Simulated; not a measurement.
**SnAs under pressure: fit and missing row**

SnAs, Fm-3m, a = 5.713 Å. The structure is a COD entry; whether it is the stable form wasn't checked. The program: PBEsol, PAW, 420 eV, Γ-centred 12×12×12 mesh on 2 atoms, Gaussian smearing 0.10 eV; no spin polarisation. Cell and atoms are relaxed at each pressure, and no other structure is tried, so the rows at high pressure may lie past a change of phase.

```
V (Å³/atom) P (GPa)
          ?    89.99
     16.892    50.02
     18.906    24.99
     20.613    11.99
     22.192     4.00
     22.990     1.00
     23.308    -0.04
     23.627    -1.00
```

Take V0 = 23.308 Å³/atom, count pressures from its P0 = -0.04 GPa, fit the third-order Birch–Murnaghan form to the other rows, and predict the missing volume.

With the Eulerian strain f = ½[(V0/V)^(2/3) − 1] and y = (P − P0)/[3f(1 + 2f)^(5/2)], the form is the line y = B0 + 1.5 B0 (B0′ − 4) f. Rows (f, y): 0.11971, 81.5; 0.07488, 78.6; 0.04268, 76.6; 0.01663, 74.6; 0.00460, 73.7; -0.00451, 72.6. Means f = 0.04233, y = 76.267; Σ(Δf)² = 0.01133, ΣΔfΔy = 0.7924; the slope is their ratio. y = 73.30 + 69.97 f GPa, so B0 = 73.3 GPa and B0′ = 4 + 2 × (69.97)/(3 × 73.30) = 4.64. P = 89.99 GPa is met at f = 0.16970 (y = 85.17), so V = V0 (1 + 2f)^(−3/2) = 15.036 Å³/atom. The run gave 15.014 Å³/atom, so the fit is 0.022 Å³/atom too high, 0.26 % of the span of the series, against an rms of 0.004 Å³/atom on the fitted rows. The row lies outside the fitted range. A fourth-order term fitted to the same rows gives P = 89.19 GPa at this row's volume (the line 90.61, the run 89.99), no gain.

The mesh isn't the same in all rows (12×12×12, 14×14×14).

Run times: 8 of the runs behind this (inputs of 2 atoms) took 14 to 36 s of wall time each (median 24 s), on one thread of Arm Neoverse N1 or Arm Neoverse V1. Of these: PBEsol cell relaxation, 14 s. Launch command of the longest: `dft run input.yaml --threads 1 --pin off --max-ram 2560MiB --backend cpu --events-out ev --progress --plain --runs-dir out`. The hosts were shared, and the program was a development build.
